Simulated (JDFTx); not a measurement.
HfS2 under changes of volume

One of the cells (23.157 Å³/atom); the others are scaled copies at fixed shape and fractional positions:

```
Hf S
1.0
     3.63966    0.00000    0.00000
    -1.81983    3.15204    0.00000
     0.00000    0.00000    6.05556
Hf S
1 2
Direct
  0.00000 0.00000 0.00000
  0.33333 0.66667 0.23605
  0.66667 0.33333 0.76395
```

The cell is a database's computed one.

* Program: JDFTx 1.7.0 (patched build)
* Functional: PBE
* Potentials or basis: PseudoDojo-SR-PBE-0.5-standard
* Cutoff: 789 eV
* Density cutoff: 6313 eV
* k mesh: 8 × 8 × 5
* Occupations: fermi-dirac, width 0.05 eV
* Spin: no spin polarisation

| volume (Å³/atom) | energy over the lowest point (meV/atom) | pressure (GPa) | gap on the mesh (eV) | largest force (eV/Å) |
| --- | --- | --- | --- | --- |
| 21.768 | ? | ? | ? | ? |
| 22.231 | 24.43 | 6.1 | 1.18 | 0.729 |
| 22.694 | 10.20 | 3.8 | 1.21 | 0.455 |
| 23.157 | 2.26 | 1.7 | 1.23 | 0.197 |
| 23.620 | 0.00 | -0.1 | 1.25 | 0.042 |
| 24.084 | 2.89 | -1.8 | 1.26 | 0.263 |
| 24.547 | 10.45 | -3.4 | 1.28 | 0.470 |

Q: What does the run at 21.768 Å³/atom give?

A: Energy over the lowest point 45.59 meV/atom; pressure 8.6 GPa; gap on the mesh 1.16 eV; largest force 1.027 eV/Å.

Worked out: A Birch-Murnaghan fit of order 3 (a polynomial in V^(-2/3)) to the other rows has its minimum at 23.58 Å³/atom with B0 = V·E''(V) = 91 GPa and B' = 4.1 at fixed shape and positions, which overstates the stiffness. It gives 45.60 meV/atom at 21.768 Å³/atom, against the run's 45.59, and -dE/dV = 8.6 GPa, against 8.6. A straight line through the other rows of the gap, of slope 0.967 eV per unit of ln V, extrapolates to 1.17 eV, against the run's 1.16.

Energies are extrapolated to zero smearing.

Caveats: spin-orbit coupling is left out, which moves the levels of the heavy elements; an odd mesh through Γ misses points on the zone boundary, where band edges often lie; this functional lacks dispersion, which binds the layers, so the pressure and a relaxed spacing across them are unreliable; forces of over 1 eV/Å show positions far from the minimum, so gaps and moduli don't describe the material at rest (some runs).

Timing: 7 timed runs behind this (PBE equation of state; inputs of 3 atoms) took 2.4 to 2.9 min of wall time each (median 2.6 min), on one thread of Arm Neoverse V1. Launch command: `jdftx -c 1 -i HfS2.in -o HfS2.out`. The hosts were shared with other jobs, which can slow a run.
